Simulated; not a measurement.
## CuNi: band structure with PBE

The system is CuNi.

```
Cu Ni
1.0
     1.23899    0.71533    4.07152
    -1.23899    0.71533    4.07152
     0.00000   -1.43066    4.07152
Cu Ni
1 1
Direct
  0.00000 0.00000 0.00000
  0.50000 0.50000 0.50000
```

The cell comes from a database or a generator and needn't be the stable form of this composition.

```yaml
Program: an electronic-structure code
Task: band structure
Functional: PBE
Potentials_or_basis: all-electron LAPW, scalar-relativistic
Cutoff: 317 eV (chosen from the basis error)
Basis_error_allowed: 0.001 eV/atom
k_mesh: 12 × 12 × 12
Occupations: fermi-dirac, width 0.05 eV
Spin: collinear spin, ferromagnetic start
Starting_moments: "[0.6, 1.0] μB"
```

* Pressure: 8.4 GPa
* Band gap along the path: none (metal or under the smearing width)
* Net moment: 0.00 μB per cell
* Absolute moment: 0.00 μB per cell

Stress tensor (GPa, compression positive):
```
8.17 0.00 0.00
0.00 8.17 0.00
0.00 0.00 8.92
```

Levels at the corners of the path, in eV from the Fermi level:
Spin up:
| point | band 16 | band 17 | band 18 | band 19 | band 20 | band 21 |
| --- | --- | --- | --- | --- | --- | --- |
| Γ | -1.33 | -1.33 | -0.69 | -0.27 | -0.27 | 5.26 |
| L | -1.34 | -0.89 | 0.09 | 1.66 | 2.34 | 7.82 |
| B1 | -1.32 | -0.94 | -0.35 | 4.31 | 4.76 | 6.06 |
Spin down:
```tsv
point	band 14	band 15	band 16	band 17	band 18	band 19	band 20	band 21	band 22	band 23
Γ	-2.33	-2.33	-1.33	-1.33	-0.69	-0.27	-0.27	5.26	22.16	23.60
L	-2.25	-1.90	-1.34	-0.89	0.09	1.66	2.34	7.82	8.36	13.91
B1	-2.09	-1.56	-1.32	-0.94	-0.35	4.31	4.76	6.06	6.21	11.74
```

It took 92 s on 2 threads of Intel(R) Xeon(R) Processor @ 2.70GHz, on a shared host, peak memory 1 GiB.

Caveat: the starting moments weren't kept.
